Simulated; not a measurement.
Runs of the program on HfS2. Symmetry: P-3m1, No. 164, trigonal system. Conventional cell: a = 3.640 Å, b = 3.640 Å, c = 6.056 Å, α = 90.00°, β = 90.00°, γ = 120.00°. Around Hf (site symmetry -3m) lie 6 S at 2.54 Å. S (site symmetry 3m) has 3 Hf at 2.54 Å as nearest neighbours. The cell is a database's computed one.

```csv
task,level,spin,cell,k mesh,cutoff (eV),smearing,points for each segment of the path,gap on the mesh (eV),pressure (GPa),relaxed volume (Å³/atom)
relaxation of cell and atoms,RPBE+D3(BJ),off,relaxed,8 × 8 × 5,420,fermi-dirac 0.05 eV,-,none,0.0,17.80
relaxation of cell and atoms,PBEsol+D3(BJ),off,relaxed,8 × 8 × 5,420,fermi-dirac 0.05 eV,-,0.49,0.0,(a)
relaxation of cell and atoms,RPBE+D4,off,relaxed,8 × 8 × 5,420,fermi-dirac 0.05 eV,-,0.90,0.0,(b)
band structure,r2SCAN,"SOC, no magnetisation",as given,6 × 6 × 4,500,fermi-dirac 0.05 eV,14,1.49,(d),-
relaxation of cell and atoms,PBEsol+D4,off,relaxed,8 × 8 × 5,420,fermi-dirac 0.05 eV,-,(c),0.0,21.08
phonons,PBEsol,off,as given,6 × 6 × 4,420,fixed,-,1.11,-,-
```

Alike in all rows: potentials or basis built-in PAW.

Q: Estimate the missing entries.

A: (a) 20.27; (b) 21.54; (c) 0.72; (d) 0.6.

Caveats: the PAW data sets come from PBE, with cores solved anew for the run's functional, which leaves a small shift of forces and pressure; the plane-wave basis is chosen anew once the cell has moved, so the energies of steps on either side of that aren't comparable (some runs); spin-orbit coupling is left out, which moves the levels of the heavy elements (some runs); odd divisions of the mesh miss points on the zone boundary, where band edges often lie, so the gap on the mesh can be too wide (some runs); the volume moved by over 15 % (some runs); this functional lacks dispersion, which binds the layers, so the pressure and a relaxed spacing across them are unreliable (some runs).

A k mesh can miss the band edges, and rows without SOC leave out spin-orbit coupling on Hf.

A gap of «none» marks a metal or a gap under the smearing width.

Runs at the PBE level aren't shown here.

Wall-clock times: PBEsol+D4 cell relaxation (3 atoms), 21 s; PBEsol+D3(BJ) cell relaxation (3 atoms), 23 s; RPBE+D3(BJ) cell relaxation (3 atoms), 24 s; RPBE+D4 cell relaxation (3 atoms), 29 s; r2SCAN band structure with spin-orbit coupling (3 atoms), 81 s; PBEsol phonon run, 2.3 min. They ran on 2 threads of Intel Xeon at 2.7 GHz. Launch command: `dft run input.yaml --threads 2 --pin off --max-ram 5632MiB --backend cpu --events-out ev --progress --plain --runs-dir out`. The times give a sense of scale, and aren't a controlled comparison. The hosts were shared with other jobs. The program was a development build.
